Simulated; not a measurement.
## CuPt: convergence with smearing width

Crystal: CuPt.

```
Pt Cu
1.0
     1.36230    0.78652    4.24445
    -1.36230    0.78652    4.24445
     0.00000   -1.57305    4.24445
Pt Cu
1 1
Direct
  0.50000 0.50000 0.50000
  0.00000 0.00000 0.00000
```

The cell comes from a database or a generator and needn't be the stable form of this composition.

| Property | Result |
| --- | --- |
| Program | unnamed code |
| Task | convergence study |
| Functional | r2SCAN |
| Potentials or basis | JTH PAW |
| Cutoff | 1350 eV (not typed: the program's choice for these potentials) |
| k mesh | 10 × 10 × 10 |
| Occupations | gaussian, width 0.3 eV |
| Spin | no spin polarisation |

These are the settings of the first run; the series varies smearing width, with any setting tied to it.

Hardware: 2 threads of Arm Neoverse V2 (shared host).

**Question.** The values tried are 0.3 eV, 0.2 eV, 0.15 eV, 0.1 eV, 0.05 eV, 0.025 eV, 0.01 eV, 0.005 eV, loosest first. From which on does the pressure stay within 0.1 GPa of the tightest run that finished?

**Answer.** From 0.2 eV on.

| smearing width | energy less the tightest run, at zero smearing (meV/atom) | pressure (GPa) | SCF cycles | CPU time (s) | peak memory (GiB) |
| --- | --- | --- | --- | --- | --- |
| 0.3 eV | -0.66 | 0.88 | 11 | 35 | 0.81 |
| 0.2 eV | -0.12 | 0.80 | 10 | 32 | 0.81 |
| 0.15 eV | 0.11 | 0.78 | 10 | 32 | 0.81 |
| 0.1 eV | 0.16 | 0.76 | 10 | 32 | 0.81 |
| 0.05 eV | 0.05 | 0.76 | 10 | 32 | 0.81 |
| 0.025 eV | 0.00 | 0.77 | 10 | 32 | 0.81 |
| 0.01 eV | 0.00 | 0.76 | 12 | 41 | 0.81 |
| 0.005 eV | 0.00 | 0.76 | 12 | 35 | 0.81 |

Against the tightest run, the energy stays within 1 meV/atom from 0.3 eV on. Narrower smearing needs a denser k mesh, so at a fixed mesh the narrowest width isn't the most accurate. The tightest run that finished is the yardstick and may itself not be fully converged.

The run has no spin-orbit coupling, so splittings on Pt are missing.
